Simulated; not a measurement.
Space group Ama2 (No. 40). a = 8.253 Å, b = 8.763 Å, c = 4.958 Å, α = 90.00°, β = 90.00°, γ = 90.00°
```tsv
atom	site	symmetry	x	y	z
Si	8c	1	0.9374	0.3355	0.9955
O	4a	..2	0.0000	0.0000	0.3963
O	8c	1	0.5431	0.2161	0.7518
O	4b	m..	0.2500	0.1571	0.5821
```

Equation of state of this SiO2 structure (not necessarily the ground state), with shape and atoms relaxed at each volume where symmetry leaves them free. Level of theory: DFT LDA, scalar-relativistic, plane waves, PAW.

Plane waves to 420 eV, a k mesh through Γ of 4×6×6 on the computed 12-atom cell and Gaussian smearing (0.02 eV); no spin polarisation.

```
V (Å³/atom) E − E(largest V) (meV/atom) P (GPa) gap on mesh (eV)
     14.042                         0.40     1.43              5.80
     14.490                        -2.45     0.66              5.71
     14.938                        -3.37    -0.01              5.63
     15.386                        -2.47    -0.62              5.55
     15.835                         0.00    -1.16              5.48
```

**Question.** Fit a third-order Birch–Murnaghan equation to E(V).

**Answer.** V0 = 14.93 Å³/atom, B0 = 21 GPa, B0' = 2.3.

This form isn't the usual stable structure of the compound.

Wall-clock times with 12 atoms in the input, where recorded: LDA fixed-volume relaxation (4 runs), 62 to 71 s each on 2 threads of Arm Neoverse V2; LDA cell relaxation, 3.8 min on 2 threads of Intel Xeon at 2.5 GHz (Skylake/Cascade Lake). This isn't a like-for-like benchmark. The hosts were shared with other jobs. The program was a development build.
